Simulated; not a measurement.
## How much do the gradients of NaBH4O4 depend on the method?

Cell: a Materials Project structure (computed, not necessarily an observed phase).

Space group P2_1/c (No. 14); a = 6.0751, b = 10.2921, c = 5.8416 Å, β = 112.68°.

```
site  Wyckoff  site symmetry       x       y       z
  Na       4e              1  0.7563  0.9819  0.7470
   B       4e              1  0.2755  0.9087  0.7259
  H9       4e              1  0.3843  0.0929  0.8545
 H13       4e              1  0.1348  0.8075  0.9288
 H17       4e              1  0.9723  0.8796  0.4211
 H21       4e              1  0.4958  0.7486  0.8518
 O25       4e              1  0.3288  0.0473  0.6940
 O29       4e              1  0.1420  0.9001  0.8866
 O33       4e              1  0.1409  0.8547  0.4767
 O37       4e              1  0.5101  0.8412  0.8349
```

One atom of each set is listed.

First run. All values are calculated (DFT, PBE, plane waves and PAW, scalar-relativistic, 420 eV cutoff, Γ-centred 4×3×4 k-points, Fermi–Dirac smearing 0.02 eV), not measured.

```
site  V_zz (10²¹ V/m²)     η
  Na             -0.72  0.56
   B             -0.20  0.93
  H9              3.35  0.09
 H13              3.11  0.09
 H17              3.50  0.08
 H21              4.36  0.06
 O25             10.50  0.79
 O29             10.40  0.91
 O33             11.09  0.79
 O37             12.90  0.68
```

Second run. The same atoms and settings, except that the functional is r2SCAN and the cutoff is 500 eV.

Task: What does the second run give?

Result: 

```tsv
site	V_zz	η	change of V_zz
Na	-0.72	0.57	0.00
B	-0.21	0.89	-0.01
H9	3.25	0.09	-0.10
H13	3.01	0.09	-0.10
H17	3.41	0.09	-0.09
H21	4.28	0.06	-0.08
O25	10.82	0.78	+0.32
O29	10.66	0.89	+0.26
O33	11.43	0.78	+0.34
O37	13.26	0.68	+0.36
```

The largest change of V_zz is on O37, from 12.90 to 13.26. In per cent, |V_zz| changes by 0 on Na, -3 to -2 on H, +3 on O (all sites that start above 0.5).

For the first run: The largest force is 0.3 eV/Å, so the atoms aren't at the calculated equilibrium and relaxing them would move these values.

Cost: of two timed runs behind this (inputs of 40 atoms), the shorter took 91 s of wall time and the longer 2.5 min, on one thread of Arm Neoverse V2. Launch command: `dft run input.yaml --threads 1 --pin off --max-ram 2560MiB --backend cpu --events-out ev --progress --plain --runs-dir out`. The hosts were shared with other jobs. The program was a development build.
